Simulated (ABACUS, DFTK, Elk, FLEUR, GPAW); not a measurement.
# Equation of state of ScF3 under PBEsol

```
CELL_PARAMETERS angstrom
4.01245 0.00000 0.00000
0.00000 4.01245 0.00000
0.00000 0.00000 4.01245
ATOMIC_POSITIONS crystal
Sc 0.00000 0.00000 0.00000
F 0.00000 0.00000 0.50000
F 0.00000 0.50000 0.00000
F 0.50000 0.00000 0.00000
```

The cell was scaled at fixed shape and fractions and run with Elk, all-electron APW+lo, large basis; PBEsol, k mesh 7 × 7 × 7 on the cell of 4 atoms, fermi-dirac occupations of 0.05 eV, no spin polarisation, no spin-orbit coupling. Energies are those that the program minimises, any entropy of the smearing included.

```tsv
V (Å³/atom)	energy over the lowest row (meV/atom)
15.1809	23.521
15.5039	10.896
15.8269	3.227
16.1499	0.000
16.4729	?
16.7959	5.097
17.1189	12.658
```

Question: Fit the third-order Birch-Murnaghan form, give V0, B0 and B′, and predict the energy left open.

Answer: With y = (V0/V)^(2/3), E = E0 + (9 V0 B0/16) [(y - 1)³ B′ + (y - 1)² (6 - 4y)]. Least squares through the rows shown give V0 = 16.2457 Å³/atom, E0 = -0.173 meV, B0 = 96.27 GPa (1 eV/Å³ = 160.218 GPa) and B′ = 4.41, with a largest miss of 0.002 meV. At V = 16.4729 the form with these constants gives 0.758 meV; the run gave 0.758 meV an atom. Other set-ups at this level, from all their volumes (Å³/atom, GPa): ABACUS, PseudoDojo NC SR 0.4.1 PBEsol standard, plane waves: V0 16.206, B0 96.58; DFTK, PseudoDojo SR PBEsol 0.4.1 standard (PBEsol): V0 16.206, B0 96.64; FLEUR, all-electron, FLAPW: V0 16.247, B0 96.07; GPAW, PAW data sets generated for this functional: V0 16.311, B0 96.64. Measured volume: 16.14 Å³/atom (arxiv:1612.02755), so the fit lies +0.7 % from it. The runs are for a static lattice.

Wall time of the runs with 4 atoms in the input, where recorded: PBEsol equation of state in GPAW, 3.8 min on one thread. The hosts were shared with other jobs, which can slow a run.
